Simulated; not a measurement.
## Strain response of Ta2H

Computed with an electronic-structure code, DFT PBE, scalar-relativistic, plane waves, PAW. (420 eV cutoff, 10×8×8 k-mesh, Gaussian smearing of 0.10 eV, no spin polarisation)

The relaxed crystal:

```xyz
6
Lattice="3.4235 0.0000 0.0000 0.0000 4.7710 0.0000 0.0000 0.0000 4.7982" Properties=species:S:1:pos:R:3 pbc="T T T"
Ta    0.8559    1.1928    1.2683
Ta    0.8559    3.5783    3.5299
Ta    2.5676    3.5783    1.2683
Ta    2.5676    1.1928    3.5299
H     0.0000    0.0000    0.0000
H     1.7118    2.3855    0.0000
```

Deformation: biaxial strain in the a-b plane, with the length and tilt of c and the atoms relaxed, all within the symmetry that the strain leaves. Energies are extrapolated to zero smearing. Stress is positive in compression, on the Cartesian axes of the cell above. On this cell's mesh the reference holds a stress of up to 0.34 GPa.

Spin–orbit coupling is left out, which can shift energies with elements as heavy as these.

Strains computed: -2.0, +2.0 %.

Q: At which strain does the energy stand 10.9 meV/atom over the relaxed crystal with σxx = 6.38, σyy = 6.76, σzz = 0.01 GPa?

A: -2.0 %.

Wall-clock times with 6 atoms in the input, where recorded: PBE single point, 24 s; PBE cell relaxation (2 runs), 2.3 to 2.4 min each. They ran on one thread (processor not recorded). This isn't a like-for-like benchmark. The program was a development build.
